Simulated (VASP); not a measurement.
# GeSe (Fm-3m) in VASP: a series of runs

Aim: see how the results for GeSe move with the level of theory and the settings. Levels: PBE, rev-vdW-DF2. Tasks: dielectric tensor, density of states.

Everything below comes from runs of VASP 6.6.1. Logs are shortened: lines on timing, memory, paths and dates and some standing lists are left out, and cuts for length are marked.

### Step 1. Starting point

Symmetry: Fm-3m, No. 225, cubic system. Conventional cell: a = 5.617 Å, b = 5.617 Å, c = 5.617 Å, α = 90.00°, β = 90.00°, γ = 90.00°. Around Se (site symmetry m-3m) lie 6 Ge at 2.81 Å. Around Ge (site symmetry m-3m) lie 6 Se at 2.81 Å.

Measurements of this composition are mostly on another form, of space group No. 62.

### Step 2. Dielectric tensor, PBE

INCAR

```
PREC = Accurate
ENCUT = 520
EDIFF = 1E-8
ISMEAR = 0
SIGMA = 0.01
LREAL = F
LASPH = T
NELM = 100
ALGO = Normal
ISIF = 2
LWAVE = F
LCHARG = F
GGA = PE
LEPSILON = T
```

KPOINTS

```
Automatic mesh
0
Gamma
  12 12 12
```

POSCAR

```
GeSe
1.0
    0.0000000000      2.8084536552      2.8084536552
    2.8084536552      0.0000000000      2.8084536552
    2.8084536552      2.8084536552      0.0000000000
Se Ge
1 1
Direct
    0.5000000000      0.5000000000      0.5000000000
    0.0000000000      0.0000000000      0.0000000000
```

Potentials or basis: VASP PAW PBE potentials, release 64 (Se, Ge_d).

Run with:

```console
> cat potpaw_PBE.64/Se/POTCAR potpaw_PBE.64/Ge_d/POTCAR > POTCAR
> mpirun -np 1 vasp_std > vasp.out
```

OUTCAR:

```text
PREC = Accurate
   ENCUT = 520
   EDIFF = 1E-8
   ISMEAR = 0
   LREAL = F
   LASPH = T
   NELM = 100
   ISIF = 2
   GGA = PE
   LEPSILON = T

 Found     72 irreducible k-points:

 Following reciprocal coordinates:
            Coordinates               Weight
  0.000000  0.000000  0.000000      1.000000
  0.083333  0.000000  0.000000      8.000000
  0.166667  0.000000  0.000000      8.000000
  0.250000  0.000000  0.000000      8.000000
  0.333333  0.000000  0.000000      8.000000
  0.416667  0.000000  0.000000      8.000000
   k-points           NKPTS =     72   k-points in BZ     NKDIM =     72   number of bands    NBANDS=     14
   number of dos      NEDOS =    301   number of ions     NIONS =      2
   total plane-waves  NPLWV =  27000
   dimension x,y,z NGX =    30 NGY =   30 NGZ =   30
   dimension x,y,z NGXF=    60 NGYF=   60 NGZF=   60
   ions per type =               1   1
   NGX,Y,Z   is equivalent  to a cutoff of  12.56, 12.56, 12.56 a.u.
   NGXF,Y,Z  is equivalent  to a cutoff of  25.11, 25.11, 25.11 a.u.
 SYSTEM =  unknown system
   PREC   = accura    normal or accurate (medium, high low for compatibility)
   ISTART =      0    job   : 0-new  1-cont  2-samecut
   ICHARG =      2    charge: 1-file 2-atom 10-const
   ISPIN  =      1    spin polarized calculation?
   LNONCOLLINEAR =      F non collinear calculations
   LSORBIT =      F    spin-orbit coupling
   LASPH  =      T    aspherical Exc in radial PAW
   ENCUT  =  520.0 eV  38.22 Ry    6.18 a.u.   7.38  7.38  7.38*2*pi/ulx,y,z
   NELM   =    100;   NELMIN=  2; NELMDL= -5     # of ELM steps
   EDIFF  = 0.1E-07   stopping-criterion for ELM
   LREAL  =      F    real-space projection
   EDIFFG = 0.1E-06   stopping-criterion for IOM
   NSW    =      0    number of steps for IOM
   IBRION =     -1    ionic relax: 0-MD 1-quasi-New 2-CG
   NFREE  =      0    steps in history (QN), initial steepest desc. (CG)
   ISIF   =      2    stress and relaxation
   ISYM   =      2    0-nonsym 1-usesym 2-fastsym
   POTIM  = 0.5000    time-step for ionic-motion
   TEBEG  =    0.0;   TEEND  =   0.0 temperature during run
   PSTRESS=    0.0 pullay stress
   NELECT =      20.0000    total number of electrons
   NUPDOWN=      -1.0000    fix difference up-down
   EMIN   =  10.00;   EMAX   =-10.00  energy-range for DOS
   EFERMI =   0.00;   METHOD = LEGACY
   ISMEAR =     0;   SIGMA  =   0.01  broadening in eV -4-tet -1-fermi 0-gaus
   EFERMI_NEDOS =   21; number of points for ismear=-14 and -15
   IALGO  =     38    algorithm
   IMIX   =      4    mixing-type and parameters
     AMIX     =   0.40;   BMIX     =  1.00
     AMIX_MAG =   1.60;   BMIX_MAG =  1.00
  volume/ion in A,a.u.               =      22.15       149.49
  Fermi-wavevector in a.u.,A,eV,Ry     =   1.255859  2.373230 21.458864  1.577182
  Thomas-Fermi vector in A             =   2.389595
   LORBIT       =      0    0 simple, 1 ext, 2 COOP (PROOUT), +10 PAW based schemes
   GGA     = PE    functional components
   LHFCALC =     F    Hartree Fock is set to
   AEXX    =    0.0000 exact exchange contribution
   IVDW    =     0    specifies the selected vdW correction
   LEPSILON=     T    determine dielectric tensor
   LRPA    =     F    only Hartree local field effects (RPA)
 non-spin polarized calculation
 Gauss-broadening in eV      SIGMA  =   0.01
  energy-cutoff  :      520.00
  volume of cell :       44.30
 maximum number of plane-waves:      1243
 NGX is ok and might be reduce to    30
   NGX = 15   NGY = 15   NGZ = 15

--------------------------------------- Ionic step        1  -------------------------------------------

 number of electron      20.0000016 magnetization

 E-fermi :   5.3663     XC(G=0): -10.1455

 val. band max:        5.2815374840   @ k =   0.5000   0.0000   0.0000
 cond. band min:       5.4192716456   @ k =   0.5000   0.0000   0.0000
 fundamental gap:      0.1377341616
 Fermi energy:         5.3662513710

 k-point     1 :       0.0000    0.0000    0.0000
  band No.  band energies     occupation
      1     -19.8983      2.00000
      2     -19.8983      2.00000
      3     -19.8955      2.00000
      4     -19.8955      2.00000
      5     -19.8955      2.00000
      6      -9.6673      2.00000
      7      -0.2350      2.00000
      8       2.9291      2.00000
      9       2.9291      2.00000
     10       2.9291      2.00000
     11       9.3313      0.00000
     12       9.3313      0.00000
     13       9.3313      0.00000
     14      11.2409      0.00000

 k-point     2 :       0.0833    0.0000    0.0000
  band No.  band energies     occupation
      1     -19.8984      2.00000
      2     -19.8984      2.00000
      3     -19.8954      2.00000
      4     -19.8953      2.00000
      5     -19.8953      2.00000
      6      -9.5982      2.00000
      7      -0.5995      2.00000
      8       2.9326      2.00000
      9       2.9326      2.00000
     10       3.1768      2.00000
     11       8.9254      0.00000
     12       8.9254      0.00000
     13       8.9515      0.00000
     14      11.2325      0.00000

 k-point     3 :       0.1667    0.0000    0.0000
  band No.  band energies     occupation
      1     -19.8989      2.00000
      2     -19.8989      2.00000
      3     -19.8952      2.00000
      4     -19.8944      2.00000
      5     -19.8944      2.00000
      6      -9.3964      2.00000
      7      -1.4290      2.00000
      8       2.9493      2.00000
      9       2.9493      2.00000
     10       3.6698      2.00000
     11       8.0962      0.00000
     12       8.0962      0.00000
     13       8.1511      0.00000
     14      11.3418      0.00000

 k-point     4 :       0.2500    0.0000    0.0000
  band No.  band energies     occupation
      1     -19.8996      2.00000
      2     -19.8996      2.00000
      3     -19.8950      2.00000
      4     -19.8932      2.00000
      5     -19.8932      2.00000
      6      -9.0812      2.00000
      7      -2.3957      2.00000
      8       2.9909      2.00000
      9       2.9909      2.00000
     10       4.1408      2.00000
     11       7.2459      0.00000
     12       7.2459      0.00000
     13       7.2989      0.00000
     14      11.7864      0.00000

 k-point     5 :       0.3333    0.0000    0.0000
  band No.  band energies     occupation
      1     -19.9004      2.00000
      2     -19.9004      2.00000
      3     -19.8947      2.00000
      4     -19.8920      2.00000
      5     -19.8920      2.00000
      6      -8.6978      2.00000
      7      -3.3093      2.00000
      8       3.0608      2.00000
      9       3.0608      2.00000
     10       4.5388      2.00000
     11       6.5296      0.00000
     12       6.5352      0.00000
     13       6.5352      0.00000
     14      12.6246      0.00000

 k-point     6 :       0.4167    0.0000    0.0000
  band No.  band energies     occupation
      1     -19.9009      2.00000
      2     -19.9009      2.00000
      3     -19.8946      2.00000
      4     -19.8911      2.00000
      5     -19.8911      2.00000
      6      -8.3441      2.00000
      7      -4.0031      2.00000
      8       3.1373      2.00000
      9       3.1373      2.00000
     10       4.9160      2.00000
     11       5.8829      0.00000
     12       6.0539      0.00000
     13       6.0539      0.00000
     14      13.7629      0.00000

 [... further k-points ...]

  FORCE on cell =-STRESS in cart. coord.  units (eV):
  Direction    XX          YY          ZZ          XY          YZ          ZX
  --------------------------------------------------------------------------------------
  -------------------------------------------------------------------------------------
  Total        0.4226997      0.4226997      0.4226997      0.0000000      0.0000000     -0.0000000
  in kB       15.2865945     15.2865945     15.2865945      0.0000000      0.0000000     -0.0000000
  external PRESSURE =      15.2865945 kB  Pullay stress =       0.0000000 kB

 VOLUME and BASIS-vectors are now :
 -----------------------------------------------------------------------------
  energy-cutoff  :      520.00
  volume of cell :       44.30
      direct lattice vectors                 reciprocal lattice vectors
     0.000000000  2.808453655  2.808453655    -0.178033915  0.178033915  0.178033915
     2.808453655  0.000000000  2.808453655     0.178033915 -0.178033915  0.178033915
     2.808453655  2.808453655  0.000000000     0.178033915  0.178033915 -0.178033915

 POSITION                                       TOTAL-FORCE (eV/Angst)
 -----------------------------------------------------------------------------------
      2.80845      2.80845      2.80845        -0.000000     -0.000000     -0.000000
      0.00000      0.00000      0.00000         0.000000      0.000000      0.000000
 -----------------------------------------------------------------------------------
    total drift:                               -0.000000      0.000000      0.000000

  FREE ENERGIE OF THE ION-ELECTRON SYSTEM (eV)
  ---------------------------------------------------
  free  energy   TOTEN  =        -8.4420711567 eV

  energy  without entropy=       -8.4420711567  energy(sigma->0) =       -8.44207116

 HEAD OF MICROSCOPIC STATIC DIELECTRIC TENSOR (INDEPENDENT PARTICLE, excluding Hartree and local field effects)
 ------------------------------------------------------
          89.441788    -0.000000     0.000000
           0.000000    89.441788     0.000000
          -0.000000    -0.000000    89.441788
 ------------------------------------------------------

 Free energy of the ion-electron system (eV)
  ---------------------------------------------------
  ---------------------------------------------------
  free energy    TOTEN  =       -10.93994983 eV

  energy without entropy =      -10.93994983

------------------------ aborting loop because EDIFF is reached ----------------------------------------

--------------------------------------- Ionic step        2  -------------------------------------------

------------------------ aborting loop because EDIFF is reached ----------------------------------------

--------------------------------------- Ionic step        3  -------------------------------------------

 Free energy of the ion-electron system (eV)
  ---------------------------------------------------
  ---------------------------------------------------
  free energy    TOTEN  =       -10.93977325 eV

  energy without entropy =      -10.93977325

------------------------ aborting loop because EDIFF is reached ----------------------------------------

 PIEZOELECTRIC TENSOR FIELD DIRECTION 3  (e Angst)
 -----------------------------------------------------------------------------
     0.02400  0.00000  0.00000           (  0.00000  0.00000  0.00000)
     0.00000  0.02400  0.00000           (  0.00000  0.00000  0.00000)
     0.00000 -0.00000 -0.03173           (  0.00000  0.00000 -0.00001)

 PIEZOELECTRIC TENSOR FIELD DIRECTION 3  (C/m^2)
 -----------------------------------------------------------------------------
     0.00868  0.00000  0.00000
     0.00000  0.00868  0.00000
     0.00000 -0.00000 -0.01148

 MACROSCOPIC STATIC DIELECTRIC TENSOR (including local field effects in DFT)
 ------------------------------------------------------
          88.246360    -0.000000    -0.000000
           0.000000    88.246360    -0.000000
           0.000000     0.000000    88.246360
 ------------------------------------------------------

 PIEZOELECTRIC TENSOR (including local field effects)  for field in x, y, z        (e  Angst)
          XX          YY          ZZ          XY          YZ          ZX
  --------------------------------------------------------------------------------
  x     0.00000     0.00000     0.00000     0.00000     0.00000     0.00000
  y     0.00000     0.00000     0.00000     0.00000     0.00000     0.00000
  z     0.00000     0.00000     0.00000     0.00000     0.00000     0.00000

 PIEZOELECTRIC TENSOR (including local field effects)  for field in x, y, z        (C/m^2)
          XX          YY          ZZ          XY          YZ          ZX
  --------------------------------------------------------------------------------
  x     0.00000     0.00000     0.00000     0.00000     0.00000     0.00000
  y     0.00000     0.00000     0.00000     0.00000     0.00000     0.00000
  z     0.00000     0.00000     0.00000     0.00000     0.00000     0.00000

 BORN EFFECTIVE CHARGES (including local field effects) (in |e|, cummulative output)
 ---------------------------------------------------------------------------------
 ion    1
    1    -8.30476     0.00000     0.00000
    2     0.00000    -8.30476     0.00000
    3     0.00000     0.00000    -8.30476
 ion    2
    1     8.30476     0.00000     0.00000
    2     0.00000     8.30476     0.00000
    3     0.00000     0.00000     8.30476
```

Run time: 6.8 min. Hardware: 1 thread of Intel Xeon 6975P-C (Granite Rapids), shared host; peak memory 0.43 GiB.

The run converged, but some of its settings lie outside the range that counts as converged, so its numbers aren't taken as properties of the crystal.

What came out:

```
Band gap on the k mesh                  : 0.14 eV, direct
Electronic dielectric tensor (diagonal) : 88.25
Born charges (mean of the diagonal)     : Se -8.30; Ge +8.30 e
```

Caveat: the gap is small at this level, which inflates the dielectric constant.

### Step 3. Density of states, rev-vdW-DF2, spin-orbit coupling, no magnetisation

run.py

```python
from ase.calculators.vasp import Vasp
from ase.dft.dos import DOS
from ase.io import read

atoms = read('GeSe.cif', primitive_cell=True, subtrans_included=False)
calc = Vasp(
    directory='calc',
    xc='rev-vdw-df2',
    pp='PBE',
    setups='recommended',
    prec='Accurate',
    encut=520,
    ediff=1e-06,
    ismear=0,
    sigma=0.01,
    lreal=False,
    lasph=True,
    nelm=60,
    algo='Normal',
    isif=2,
    lwave=False,
    lcharg=False,
    lorbit=10,
    lsorbit=True,
    gga_compat=False,
    kpts=[6, 6, 6],
    gamma=True,
    nbands=32,
)
atoms.calc = calc

print('energy (eV):', atoms.get_potential_energy())
print('free energy (eV):', atoms.get_potential_energy(force_consistent=True))
print('forces (eV/A):')
print(atoms.get_forces())
print('stress (eV/A^3, Voigt):', atoms.get_stress())
print('Fermi level (eV):', calc.get_fermi_level())
dos = DOS(calc, width=0.1, window=(-10, 10), npts=201)
print('E - E_F (eV), DOS (1/eV)')
for e, g in zip(dos.get_energies(), dos.get_dos()):
    print(f'{e:8.3f} {g:10.4f}')
```

GeSe.cif

```cif
data_GeSe
_cell_length_a 5.61690731
_cell_length_b 5.61690731
_cell_length_c 5.61690731
_cell_angle_alpha 90.00000000
_cell_angle_beta 90.00000000
_cell_angle_gamma 90.00000000
_space_group_name_H-M_alt 'Fm-3m'
_space_group_name_Hall '-F 4 2 3'
_space_group_IT_number 225
loop_
_space_group_symop_operation_xyz
'x,y,z'
'-x,-y,-z'
'-y,x,z'
'y,-x,-z'
'-x,-y,z'
'x,y,-z'
'y,-x,z'
'-y,x,-z'
'x,-y,-z'
'-x,y,z'
'-y,-x,-z'
'y,x,z'
'-x,y,-z'
'x,-y,z'
'y,x,-z'
'-y,-x,z'
'z,x,y'
'-z,-x,-y'
'z,-y,x'
'-z,y,-x'
'z,-x,-y'
'-z,x,y'
'z,y,-x'
'-z,-y,x'
'-z,x,-y'
'z,-x,y'
'-z,-y,-x'
'z,y,x'
'-z,-x,y'
'z,x,-y'
'-z,y,x'
'z,-y,-x'
'y,z,x'
'-y,-z,-x'
'x,z,-y'
'-x,-z,y'
'-y,z,-x'
'y,-z,x'
'-x,z,y'
'x,-z,-y'
'-y,-z,x'
'y,z,-x'
'-x,-z,-y'
'x,z,y'
'y,-z,-x'
'-y,z,x'
'x,-z,y'
'-x,z,-y'
'x,y+1/2,z+1/2'
'-x,-y+1/2,-z+1/2'
'-y,x+1/2,z+1/2'
[... 62 lines left out ...]
'-z+1/2,-x,-y+1/2'
'z+1/2,-y,x+1/2'
'-z+1/2,y,-x+1/2'
'z+1/2,-x,-y+1/2'
'-z+1/2,x,y+1/2'
'z+1/2,y,-x+1/2'
'-z+1/2,-y,x+1/2'
'-z+1/2,x,-y+1/2'
'z+1/2,-x,y+1/2'
'-z+1/2,-y,-x+1/2'
'z+1/2,y,x+1/2'
'-z+1/2,-x,y+1/2'
'z+1/2,x,-y+1/2'
'-z+1/2,y,x+1/2'
'z+1/2,-y,-x+1/2'
'y+1/2,z,x+1/2'
'-y+1/2,-z,-x+1/2'
'x+1/2,z,-y+1/2'
'-x+1/2,-z,y+1/2'
'-y+1/2,z,-x+1/2'
'y+1/2,-z,x+1/2'
'-x+1/2,z,y+1/2'
'x+1/2,-z,-y+1/2'
'-y+1/2,-z,x+1/2'
'y+1/2,z,-x+1/2'
'-x+1/2,-z,-y+1/2'
'x+1/2,z,y+1/2'
'y+1/2,-z,-x+1/2'
'-y+1/2,z,x+1/2'
'x+1/2,-z,y+1/2'
'-x+1/2,z,-y+1/2'
'x+1/2,y+1/2,z'
'-x+1/2,-y+1/2,-z'
'-y+1/2,x+1/2,z'
'y+1/2,-x+1/2,-z'
'-x+1/2,-y+1/2,z'
'x+1/2,y+1/2,-z'
'y+1/2,-x+1/2,z'
'-y+1/2,x+1/2,-z'
'x+1/2,-y+1/2,-z'
'-x+1/2,y+1/2,z'
'-y+1/2,-x+1/2,-z'
'y+1/2,x+1/2,z'
'-x+1/2,y+1/2,-z'
'x+1/2,-y+1/2,z'
'y+1/2,x+1/2,-z'
'-y+1/2,-x+1/2,z'
'z+1/2,x+1/2,y'
'-z+1/2,-x+1/2,-y'
'z+1/2,-y+1/2,x'
'-z+1/2,y+1/2,-x'
'z+1/2,-x+1/2,-y'
'-z+1/2,x+1/2,y'
'z+1/2,y+1/2,-x'
'-z+1/2,-y+1/2,x'
'-z+1/2,x+1/2,-y'
'z+1/2,-x+1/2,y'
'-z+1/2,-y+1/2,-x'
'z+1/2,y+1/2,x'
'-z+1/2,-x+1/2,y'
'z+1/2,x+1/2,-y'
'-z+1/2,y+1/2,x'
'z+1/2,-y+1/2,-x'
'y+1/2,z+1/2,x'
'-y+1/2,-z+1/2,-x'
'x+1/2,z+1/2,-y'
'-x+1/2,-z+1/2,y'
'-y+1/2,z+1/2,-x'
'y+1/2,-z+1/2,x'
'-x+1/2,z+1/2,y'
'x+1/2,-z+1/2,-y'
'-y+1/2,-z+1/2,x'
'y+1/2,z+1/2,-x'
'-x+1/2,-z+1/2,-y'
'x+1/2,z+1/2,y'
'y+1/2,-z+1/2,-x'
'-y+1/2,z+1/2,x'
'x+1/2,-z+1/2,y'
'-x+1/2,z+1/2,-y'
loop_
_atom_site_label
_atom_site_type_symbol
_atom_site_symmetry_multiplicity
_atom_site_Wyckoff_symbol
_atom_site_fract_x
_atom_site_fract_y
_atom_site_fract_z
_atom_site_occupancy
Se1 Se 4 b 0.5000000000 0.0000000000 0.0000000000 1
Ge1 Ge 4 a 0.0000000000 0.0000000000 0.0000000000 1
```

Potentials or basis: VASP PAW PBE potentials, release 64 (Se, Ge_d).

Run with:

```console
> python run.py
```

Standard output:

```text
<dir> UserWarning: vdW has been enabled, however no location for the vdw_kernel.bindat file has been specified. Set ASE_VASP_VDW environment variable to copy the vdW kernel.
  warnings.warn(
energy (eV): -4.19924433
free energy (eV): -4.19924433
forces (eV/A):
[[0. 0. 0.]
 [0. 0. 0.]]
stress (eV/A^3, Voigt): [-3.51419133e-03 -3.51419133e-03 -3.51419133e-03  5.78413134e-07
  5.77745292e-07  5.78413134e-07]
Fermi level (eV): 5.21742419
E - E_F (eV), DOS (1/eV)
 -10.000     0.0000
  -9.900     0.0003
  -9.800     0.0228
  -9.700     0.2540
  -9.600     0.3833
  -9.500     0.0814
[... 193 lines left out ...]
   9.900     1.7690
  10.000     2.1640
```

Run time: 3.1 min. Hardware: 1 thread of Intel Xeon Platinum 8488C (Sapphire Rapids), shared host; peak memory 0.55 GiB.

Results:

```
Free energy                                           : -4.1992 eV
Pressure                                              : 0.6 GPa
Valence electrons inside the program's atomic spheres : Se 3.80; Ge 12.09
```

Caveat: the PAW data sets were made with another functional, which shifts forces and pressure a little.

(Continued in part 2 of 2.)
